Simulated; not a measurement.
What a change of settings does to a run on Ba₂N

The cell is the one relaxed in the Materials Project (mp-1892), not relaxed further here; entries there can be hypothetical.

First run: DFT, r2SCAN, all-electron LAPW, scalar-relativistic.

Command: `dft run input.yaml --threads 1 --pin off --max-ram 4096MiB --backend cpu --events-out ev --progress --plain --runs-dir out` The run took 94 s on 1 thread of Intel(R) Xeon(R) Platinum 8488C (Sapphire Rapids), on a shared host.

```yaml
crystal:
  lattice:
    - [2.0228103002, 1.1678700713, 7.674974867]
    - [-2.0228103002, 1.1678700713, 7.674974867]
    - [0.0, -2.3357401427, 7.674974867]
  atoms:
    - { symbol: Ba, position: [0.73192504, 0.73192504, 0.73192504] }
    - { symbol: Ba, position: [0.26807496, 0.26807496, 0.26807496] }
    - { symbol: "N", position: [0.0, 0.0, 0.0] }
kpoints:
  mp_grid: { grid: [10, 10, 10] }
  band_path:
    path:
      - [0.0, 0.0, 0.0]
      - [0.5, 0.5, 0.5]
      - [0.8178970097, 0.1821029903, 0.5]
      - [0.5, -0.1821029903, 0.1821029903]
      - [0.5, 0.0, 0.0]
      - [0.0, 0.0, 0.0]
      - [0.3410514951, -0.3410514951, 0.0]
      - [0.6589485049, 0.0, 0.3410514951]
      - [0.5, 0.0, 0.5]
    npoints: 14
scf:
  occupations: { method: fermi_dirac, width: 0.08 }
hamiltonian:
  xc: r2scan
  pseudopotentials: { kind: all_electron, lapw: { basis_error: 0.0005 } }
output:
  forces: true
  stress: true
  eigenvalues: true
  populations: true
  dos: { projected: true, de: 0.2, e_range: [-14, 8] }
```

Result: converged; pressure -0.79 GPa; largest force 0.181 eV/Å; 12 SCF iterations.

No spin–orbit coupling, which matters for the heavy atoms here.

The input is then changed:

```diff
@@ -23,5 +23,5 @@
     npoints: 14
 scf:
-  occupations: { method: fermi_dirac, width: 0.08 }
+  occupations: { method: tetrahedron_uncorrected }
 hamiltonian:
   xc: r2scan
@@ -32,4 +32,3 @@
   eigenvalues: true
   populations: true
-  dos: { projected: true, de: 0.2, e_range: [-14, 8] }
```

Problem. Predict the outcome of the changed run.

Solution. It converged; energy at zero smearing +4.6 meV/atom from the first run; pressure -0.74 GPa; largest force 0.174 eV/Å; 13 SCF iterations.
